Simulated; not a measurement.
Input and command of a calculation (plane waves; scalar-relativistic PAW potentials unless the input names others):

```yaml
crystal:
  lattice:
    - [6.1324609754, 0.0, 0.0]
    - [0.0, 6.1324609754, 0.0]
    - [0.0, 0.0, 5.7351190402]
  atoms:
    - { symbol: Cs, position: [0.5, 0.5, 0.5] }
    - { symbol: Pb, position: [0.0, 0.0, 0.0] }
    - { symbol: I, position: [0.0, 0.5, 0.0] }
    - { symbol: I, position: [0.5, 0.0, 0.0] }
    - { symbol: Br, position: [0.0, 0.0, 0.5] }
basis:
  ecutwfc: 420
kpoints:
  mp_grid: { grid: [4, 3, 7] }
hamiltonian:
  xc: lda
scf:
  occupations: { method: gaussian, width: 0.02 }
  max_iter: 60
output:
  forces: true
  eigenvalues: true
  stress: true
```

```bash
dft run input.yaml --threads 1 --pin off --max-ram 1331MiB --backend cpu --events-out ev --progress --plain --runs-dir out
```

Abridged log:
```
Basis set: ecut = 420 eV, 4183 PW (Γ)
Bands: 39, of which v1, the nominal top of the filled ones, is band 32 counted from 1 (31 counted from 0)
Symmetry: 8 space group operations
k-points: 24 of 84
SCF iter   1: F=—  HF=-34518.050260 eV  |F-HF|=—  |Δ(HF+E_count)|=         —  Δρ=4.06e-3  dr2=2.72e-2  ethr=1.77e-3  ⟨swp⟩=10.5  Hψ=5190  notcnv=0
SCF iter   2: F=—  HF=-34518.043688 eV  |F-HF|=—  |Δ(HF+E_count)|=   6.57e-3  Δρ=2.07e-3  dr2=6.40e-3  ethr=4.26e-5  ⟨swp⟩=3.0  Hψ=1632  notcnv=0  defer=50
SCF iter   3: F=—  HF=-34518.042550 eV  |F-HF|=—  |Δ(HF+E_count)|=   1.14e-3  Δρ=3.04e-4  dr2=2.00e-4  ethr=1.00e-5  ⟨swp⟩=2.5  Hψ=1367  notcnv=0  defer=26
automatic band count: iteration 3 solves 38 bands in place of 39: the levels show a gap, and the empty bands left out lie too high to hold charge; the band table lists the bands solved (type scf.n_extra_bands for more)
SCF iter   4: F=—  HF=-34518.042571 eV  |F-HF|=—  |Δ(HF+E_count)|=   2.04e-5  Δρ=6.09e-5  dr2=1.36e-5  ethr=3.13e-7  ⟨swp⟩=2.1  Hψ=1585  notcnv=0  defer=26
SCF iter   5: F=—  HF=-34518.042526 eV  |F-HF|=—  |Δ(HF+E_count)|=   4.45e-5  Δρ=1.78e-5  dr2=1.30e-6  ethr=2.13e-8  ⟨swp⟩=2.0  Hψ=1582  notcnv=0  defer=26
SCF iter   6: F=-34518.042527 eV  HF=-34518.042527 eV  |F-HF|=1.79e-8  |Δ(HF+E_count)|=   3.97e-7  Δρ=3.65e-6  dr2=6.20e-8  ethr=1.56e-10  ⟨swp⟩=9.4  Hψ=4979  notcnv=0
SCF 1 converged in 6 iterations: F = -34518.042527 eV  dr2 = 6.20e-8
SCF converged after 6 iterations
Free energy (F): -34518.042527 eV
Harris-Foulkes:  -34518.042527 eV  (|F-HF|=1.79e-8)
Internal energy: -34518.042527 eV  (E = F + TS)
E sigma→0 (E₀):  -34518.042527 eV
Fermi energy:    5.212883 eV
--- Forces (eV/Å), atoms counted from 1 ---
  atom   1  Cs     0.00000000     0.00000000     0.00000000
  atom   2  Pb     0.00000000     0.00000000     0.00000000
  atom   3  I      0.00000000     0.00000000     0.00000000
  atom   4  I      0.00000000     0.00000000     0.00000000
  atom   5  Br     0.00000000     0.00000000     0.00000000
--- Stress (GPa, compression-positive) ---
        0.485539       0.000000       0.000000
        0.000000      -0.259277       0.000000
        0.000000       0.000000       0.229422
  P = ⅓ Tr σ = 0.1519 GPa (1.519 kbar)
```

Q: What is wrong with this input?

A: The fault is a mesh that breaks the symmetry (kpoints.mp_grid.grid: [4, 4, 6] → [4, 3, 7], the first being the value of the sound run). Setting it back cures it. The log, from which this was withheld above, says: «Warning: crystal.symmetry: narrowed to the stabiliser of the k-point mesh — unitary ops 16 → 8; excluded 8 operations that carry a point of the 4×3×7 mesh (shift [0, 0, 0]) off the mesh (the run samples exactly the mesh kpoints.mp_grid names, as under crystal.symmetry.detect: false, and its converged state has the mesh's symmetry, not the crystal's; ε∞ …» The run converged all the same, with an energy at zero smearing 16.96 meV/atom below the reference's, pressure 0.15 GPa, largest force 0.000 eV/Å, gap on the mesh 1.71 eV, so convergence alone doesn't show that an input is right. A reference run from the same start on usual settings converged with pressure 0.36 GPa, largest force 0.000 eV/Å, gap on the mesh 0.95 eV.

Cost: of two timed runs behind this (inputs of 5 atoms), the shorter took 26 s of wall time and the longer 33 s, on one thread (processor not recorded). Of these: LDA single point, 33 s. The program was a development build.
